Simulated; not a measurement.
Bulk crystal (TaRu) after relaxation:

```cif
data_structure
_symmetry_space_group_name_H-M 'Pm-3m'
_symmetry_Int_Tables_number 221
_cell_length_a 3.1549
_cell_length_b 3.1549
_cell_length_c 3.1549
_cell_angle_alpha 90.000
_cell_angle_beta 90.000
_cell_angle_gamma 90.000
_cell_volume 31.40
loop_
_atom_site_label
_atom_site_type_symbol
_atom_site_symmetry_multiplicity
_atom_site_Wyckoff_symbol
_atom_site_fract_x
_atom_site_fract_y
_atom_site_fract_z
_atom_site_occupancy
Ta1 Ta 1 b 0.50000 0.50000 0.50000 1
Ru1 Ru 1 a 0.00000 0.00000 0.00000 1
```

Miller indices refer to the conventional cell of Pm-3m (No. 221), a = 3.155 Å, b = 3.155 Å, c = 3.155 Å, α = 90.00°, β = 90.00°, γ = 90.00°.

Consider the (100) slab of 8 planes, 11.0 Å thick with 15 Å of vacuum as cut; outer planes Ru (top) and Ta (bottom), all atoms relaxed.

These are results of an electronic-structure code, DFT r2SCAN, scalar-relativistic, plane waves, PAW, not measurements. Plane waves to 500 eV, a k mesh through Γ of 11×11×1 on the computed 8-atom cell and Gaussian smearing (0.10 eV); no spin polarisation. The cell repeats along c with a dipole correction in the vacuum.

Q: Estimate the surface energy (mean of both faces).

A: 2.74 J/m².

Q: Predict the work function.

A: 4.06 eV (top), 4.28 eV (bottom).

Q: Estimate the dipole of the slab along +c, per cell.

A: 0.01 e·Å.

Q: The top two planes lie 1.577 Å apart in the bulk. How does relaxation change this?

A: The spacing becomes 1.213 Å (-23.1 %).

Spin-orbit coupling is left out, which matters for the bands of heavy elements.

Wall-clock times, where recorded: r2SCAN single point (2 runs, 2 to 8 atoms), 3.2 to 52 s each on 2 threads of Intel Xeon Platinum 8488C (Sapphire Rapids); r2SCAN cell relaxation (2 atoms), 45 s on one thread of Arm Neoverse V2; r2SCAN relaxation (8 atoms), 5.5 min on 2 threads of Intel Xeon Platinum 8488C (Sapphire Rapids). This isn't a like-for-like benchmark. The hosts were shared, so the times are rough. The program was a development build.
